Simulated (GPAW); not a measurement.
Something may be wrong with this GPAW 26.7.0 calculation of TaS2.

The input run.py:

```python
import json
import numpy as np
import subprocess
from ase.dft.bandgap import bandgap
from ase.io import read, write
from ase.units import GPa
from gpaw import GPAW, PW, setup_paths
from gpaw.wannier.wannier90 import Wannier90

setup_paths.insert(0, '.')

atoms = read('POSCAR')

calc = GPAW(mode=PW(600),
            xc='LDA',
            kpts={'size': (5, 5, 2), 'gamma': True},
            occupations={'name': 'fermi-dirac', 'width': 0.05},
            nbands=45,
            convergence={'density': 1e-05, 'energy': 1e-05},
            mixer={'backend': 'pulay', 'beta': 1.2, 'nmaxold': 1, 'weight': 1.0},
            maxiter=100,
            txt='gpaw.txt')
atoms.calc = calc
energy = atoms.get_potential_energy()
forces = atoms.get_forces()
stress = atoms.get_stress()
calc.write('gs.gpw')
write('result.traj', atoms)
print(f'Energy: {energy:.6f} eV')
print('Forces (eV/A):')
print(forces.round(4))
print('Stress (GPa):', (stress / GPa).round(3))
print('Fermi level:', round(calc.get_fermi_level(), 4), 'eV')
print(f'Gap: {bandgap(calc)[0]:.4f} eV, direct: {bandgap(calc, direct=True)[0]:.4f} eV')

nwann = sum(2 * l + 1 for setup in calc.setups for n, l in zip(setup.n_j, setup.l_j) if n > 0)
nbands = nwann + 6
full = calc.fixed_density(kpts={'size': (5, 5, 2), 'gamma': True}, symmetry='off', nbands=nbands + 6,
                          convergence={'bands': nbands, 'eigenstates': 1e-7}, txt='full.txt')
w90 = Wannier90(full, seed='w90', bands=range(nbands), spin=0)
w90.write_input(num_iter=200, dis_num_iter=500, dis_froz_max=3.0, search_shells=40)
subprocess.run(['wannier90.x', '-pp', 'w90'], check=True)
w90.write_projections()
w90.write_eigenvalues()
w90.write_overlaps()
subprocess.run(['wannier90.x', 'w90'], check=True)

words = open('w90_hr.dat').read().split('\n', 1)[1].split()
nr = int(words[1])
degeneracy = np.array(words[2:2 + nr], float)
hr = np.array(words[2 + nr:], float).reshape((nr, nwann, nwann, 7))
R, H = hr[:, 0, 0, :3], (hr[..., 5] + 1j * hr[..., 6]) / degeneracy[:, None, None]
path = atoms.cell.bandpath('GMKGALHA,LM,KH', npoints=40, eps=1e-4)
interp = np.array([np.linalg.eigvalsh(np.einsum('r,rji->ij', np.exp(2j * np.pi * R @ k), H)) for k in path.kpts])
exact = calc.fixed_density(kpts=path, symmetry='off', nbands=nwann + 6, convergence={'bands': nwann, 'eigenstates': 1e-7},
                           txt='bands.txt').band_structure().energies[0, :, :nwann]
window = exact < calc.get_fermi_level() + 3.0
miss = abs(interp - exact)[window]
print(f'{nwann} functions; bands in the frozen window, Wannier less DFT: mean {miss.mean():.4f} eV, largest {miss.max():.4f} eV')
json.dump({'interp': interp.tolist(), 'exact': exact.tolist(), 'kpts': path.kpts.tolist(), 'miss': [miss.mean(), miss.max()],
           'onsite': H[abs(R).sum(1).argmin()].diagonal().real.tolist()}, open('wannier.json', 'w'))
```

Contents of POSCAR:

```
TaS2
1.0
    3.3385202152      0.0000000000      0.0000000000
   -1.6692601076      2.8912433174      0.0000000000
    0.0000000000      0.0000000000     12.5510734900
Ta S
2 4
Direct
    0.0000000000      0.0000000000      0.7500000000
    0.0000000000      0.0000000000      0.2500000000
    0.3333333333      0.6666666667      0.3734672200
    0.6666666667      0.3333333333      0.8734672200
    0.6666666667      0.3333333333      0.6265327800
    0.3333333333      0.6666666667      0.1265327800
```

Potentials or basis: PAW data sets generated in the run's folder for this functional, pw.

Command:

```sh
$ gpaw-setup -f LDA S Ta
$ OMP_NUM_THREADS=1 python run.py
```

gpaw.txt:

```text
__  _  _
 | _ |_)|_||  |
 |__||  | ||/\| - 26.7.0

Input parameters:
  mode=PW(ecut=600.0),
  convergence={'density': 1e-05, 'energy': 1e-05},
  kpts=MonkhorstPack(size=(5, 5, 2), gamma=True),
  maxiter=100,
  mixer=Pulay(name='pulay', nmaxold=1, beta=1.2, weight=1.0, sigma=0.015, g_ss=None),
  nbands=45,
  occupations=Occupations(name='fermi-dirac', width=0.05),
  xc=XC(name='LDA')

Diagonalizing LCAO Hamiltonian
Converting LCAO to pw mode

            S

       Ta
            S

         S

       Ta
         S

Atoms  # Å, Bohr magnetons
|   | symbol |         x |        y |         z |    initial magnetic moments |
[... 114 lines left out ...]
    |   3p |  4.000 |      -7.106 |    0.979 |
    |    s |        |       9.933 |    0.974 |
    |    p |        |      20.105 |    0.979 |
    |    d |        |       0.000 |    0.900 |

    Using partial waves for S as LCAO basis

Reference energy: -891142.974937  # eV

eigensolver:
  PPCG
  Converge bands: occupied
  niter=2

density mixing:
  Pulay-Mixer
  Linear mixing parameters: 1.2
  Old densities: 1
  No metric

occupation numbers:
  Fermi-Dirac:
    width: 0.0500  # eV

poisson solver:
  ecut: 4800.0  # eV

xc functional:
  name: None

convergence criteria:
- Maximum integral of absolute [dens]ity change: 1e-05 electrons / valence electron
- Maximum [total energy] change in last 3 cyles: 1e-05 eV / valence electron
- Maximum integral of absolute [eigenst]ate change: 4e-08 eV^2 / valence electron
maximum number of iterations: 100

SCF iterations
|iter     | |      energy | eigst |  dens |
|---------|-|-------------|-------|-------|
|iter:   1| |  -48.133670 | +0.39 |       |
|iter:   2| |  -62.283036 | +0.01 | -1.13 |
|iter:   3| | -401.709042 | +1.55 | -0.59 |
|iter:   4| |-2088.250365 | +2.77 | -0.16 |
|iter:   5| |-5210.923564 | +3.60 | +0.12 |
|iter:   6| |-10383.101717 | +4.26 | +0.31 |
|iter:   7| |-6415.647872 | +3.80 | +0.30 |
|iter:   8| |-15076.601302 | +4.41 | +0.29 |
|iter:   9| |-14778.311649 | +4.48 | +0.26 |
|iter:  10| |-27942.924586 | +4.84 | +0.32 |
[... 43 further cycles ...]
|iter:  54| |-25050.742840 | +4.75 | +0.32 |
|iter:  55| |-25152.441786 | +4.76 | +0.32 |
|iter:  56| |-25291.293995 | +4.76 | +0.32 |
|iter:  57| |-25226.755526 | +4.77 | +0.32 |
|iter:  58| |-25345.448567 | +4.76 | +0.32 |
|iter:  59| |-25184.827343 | +4.75 | +0.32 |
|iter:  60| |-25277.206949 | +4.76 | +0.33 |
|iter:  61| |-25099.834466 | +4.76 | +0.32 |
|iter:  62| |-25274.923759 | +4.76 | +0.32 |
|iter:  63| |-25195.112087 | +4.76 | +0.32 |
```

Q: Diagnose the run.

A: The calculation hadn't finished when its time ran out. The input holds a flaw that was put in on purpose: density mixing far too strong (mixer = backend pulay, beta 1.2, nmaxold 1, weight 1.0).

Timing: the GPAW run behind this (6 atoms in its input) was stopped at its time limit after 3.3 min of wall time on one thread of Arm Neoverse V1. The host was shared, so the time is rough.
